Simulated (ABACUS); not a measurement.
Crystal: ZrN.

```
CELL_PARAMETERS angstrom
0.00000 2.30000 2.30000
2.30000 0.00000 2.30000
2.30000 2.30000 0.00000
ATOMIC_POSITIONS crystal
Zr 0.50000 0.50000 0.50000
N 0.00000 0.00000 0.00000
```

* Program: ABACUS 3.10.1
* Task: single point
* Functional: PBE
* Potentials or basis: PseudoDojo NC SR 0.4.1 PBE standard
* Cutoff: 1361 eV
* Density cutoff: 5442 eV
* Basis: DZP LCAO (the cutoffs set its grid)
* k mesh: 10 × 10 × 10
* Occupations: fermi-dirac, width 0.05 eV
* Spin: no spin polarisation

On this cell: pressure -0.3 GPa; largest force zero by symmetry; band gap on the k mesh none (metal or under the smearing width).

The same run follows on a disturbed copy (atoms moved at random, drawn with an rms of 0.05 Å):

```
Zr N
1.0
     0.00000    2.30000    2.30000
     2.30000    0.00000    2.30000
     2.30000    2.30000    0.00000
Zr N
1 1
Direct
  0.49908 0.50418 0.49783
  0.00043 0.99544 0.00642
```

**Question.** What does the disturbed cell give?

**Answer.** The energy (extrapolated to zero smearing) moves by +2.0 meV/atom; pressure -0.2 GPa; largest force 0.286 eV/Å; band gap on the k mesh none (metal or under the smearing width).

Forces on the atoms (eV/Å):
```
Zr  -0.004  0.229 -0.171
N    0.004 -0.229  0.171
```

Stress tensor (GPa, compression positive):
```
-0.26  0.00  0.00
 0.00 -0.14  0.04
 0.00  0.04 -0.19
```

Caveats: the atomic orbitals were generated for these runs and aren't a published set; the basis of atomic orbitals isn't converged, which shifts pressures, moduli and gaps.

Timing: of two timed runs behind this (PBE single point; inputs of 2 atoms), the shorter took 7.2 s of wall time and the longer 15 s, on 4 MPI ranks of AMD EPYC 7B13 (Zen 3). Launch command: `OMP_NUM_THREADS=1 mpirun -np 4 abacus > log`. The hosts were shared with other jobs.
